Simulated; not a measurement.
The system is Li2Se.

```
Se Li
1.0
     0.00000    3.00250    3.00250
     3.00250    0.00000    3.00250
     3.00250    3.00250    0.00000
Se Li
1 2
Cartesian
  0.0000 0.0000 0.0000
  4.5038 4.5038 4.5038
  1.5012 1.5012 1.5012
```

Base run:

```yaml
Program: an electronic-structure code
Functional: LDA
Potentials_or_basis: all-electron LAPW, scalar-relativistic
Cutoff: 151 eV (chosen from the basis error)
Basis_error_allowed: 0.002 eV/atom
k_mesh: 8 × 8 × 8
Occupations: fermi-dirac, width 0.05 eV
Spin: no spin polarisation
```

Its results: band gap on the k mesh 2.81 eV, indirect (least direct gap 3.19 eV); pressure -2.6 GPa.

The run is repeated on the same cell with these changes: functional from LDA to r2SCAN. What comes out?

Band gap on the k mesh 3.49 eV, indirect (least direct gap 4.06 eV); pressure -0.3 GPa.

r2SCAN gives the wider gap, since meta-GGAs in the generalised Kohn-Sham scheme recover part of the derivative discontinuity.

Wall times with 3 atoms in the input: r2SCAN band structure, 3.6 s; LDA band structure, 3.8 s. They ran on 2 threads of Intel Xeon Platinum 8375C (Ice Lake). This isn't a like-for-like benchmark. The hosts were shared, so the times are rough. The program was a development build.
